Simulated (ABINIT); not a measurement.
## TaSe2: single point with PBE

TaSe2:

```
Ta Se
1.0
     1.73590    1.00222    6.73927
    -1.73590    1.00222    6.73927
     0.00000   -2.00445    6.73927
Ta Se
1 2
Direct
  0.99994 0.99994 0.99994
  0.58417 0.58417 0.58417
  0.74889 0.74889 0.74889
```

Measurements of this composition are mostly on another form, of space group No. 194.

* Program: ABINIT 10.8.3 (patched build)
* Task: single point
* Functional: PBE
* Potentials or basis: SG15 NC PBE v1.2
* Cutoff: 707 eV
* k mesh: 7 × 7 × 7
* Occupations: fermi-dirac, width 0.05 eV
* Spin: no spin polarisation

```json
{
 "Pressure": "0.9 GPa",
 "Largest force": "0.183 eV/Å",
 "Band gap on the k mesh": "none (metal or under the smearing width)",
 "Valence electrons inside the program's atomic spheres": "Ta 23.01; Se 3.29"
}
```

Forces on the atoms (eV/Å):
```
Ta   0.000  0.000 -0.010
Se   0.000  0.000 -0.173
Se   0.000  0.000  0.183
```

Stress tensor (GPa, compression positive):
```
0.40 0.00 0.00
0.00 0.40 0.00
0.00 0.00 1.89
```

Levels at points of the mesh, in eV from the Fermi level:
```csv
k point,band 16,band 17,band 18,band 19,band 20,band 21,band 22,band 23
"(0.00, 0.00, 0.00)",-1.97,-0.92,-0.92,-0.49,0.42,3.14,3.14,3.34
```

Wall time 7.3 min on 1 thread of Arm Neoverse V1, on a shared host, peak memory 0.18 GiB.

Spin-orbit coupling is left out, which matters for the levels of Ta.
